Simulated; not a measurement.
Which element took the place of P in GaP?

```
CELL_PARAMETERS angstrom
0.00000 2.74514 2.74514
2.74514 0.00000 2.74514
2.74514 2.74514 0.00000
ATOMIC_POSITIONS crystal
Ga 0.00000 0.00000 0.00000
P 0.25000 0.25000 0.25000
```

Method: PBE, PAW datasets, plane waves to 420 eV, 8×8×8 Γ-centred mesh, fermi-dirac occupations of width 0.100 eV. Spin: none. Single points at fixed atoms.

Every P was replaced by another element on the same fractional sites, and the cell was resized from 20.69 to 23.20 Å³ an atom (10×10×10 Γ-centred mesh, fermi-dirac occupations of width 0.100 eV).

The runs give:

```json
{"quantity": "gap on the mesh (eV)", "GaP": "1.61", "the new compound": "0.32"}
{"quantity": "pressure (GPa)", "GaP": "0.7", "the new compound": "1.4"}
{"quantity": "formation energy (eV/atom)", "GaP": "-0.431", "the new compound": "-0.350"}
```

Mean Bader charges in e: the swapped site -0.84 → -0.68; Ga +0.84 → +0.68.

Problem. Which of these is the best guess for the element put in?
A. As
B. N
C. Se
D. Br

Solution. A. The compound is GaAs. Its As site carries -0.68 e; As has 5 outer electrons, a Pauling electronegativity of 2.18 and a covalent radius of 1.19 Å, against 5, 2.19 and 1.07 Å for P. N has 5, 3.04 and 0.71 Å; Se has 6, 2.55 and 1.20 Å; Br has 7, 2.96 and 1.20 Å. Charge, size and the count of electrons narrow the choice, and this is the element that was used.

Origins: GaP, a known structure type with other elements put in, at an estimated volume; GaAs, a database entry at a slightly scaled volume. An invented cell need not be a known compound.

Caveats: atoms and cells are not relaxed; pressure is positive in compression; a dash marks a value that doesn't apply or isn't given.

Cost: of two timed runs behind this (inputs of 2 atoms), the shorter needed 16 s of wall time and the longer 18 s, on one thread (processor not recorded). The program was a development build.
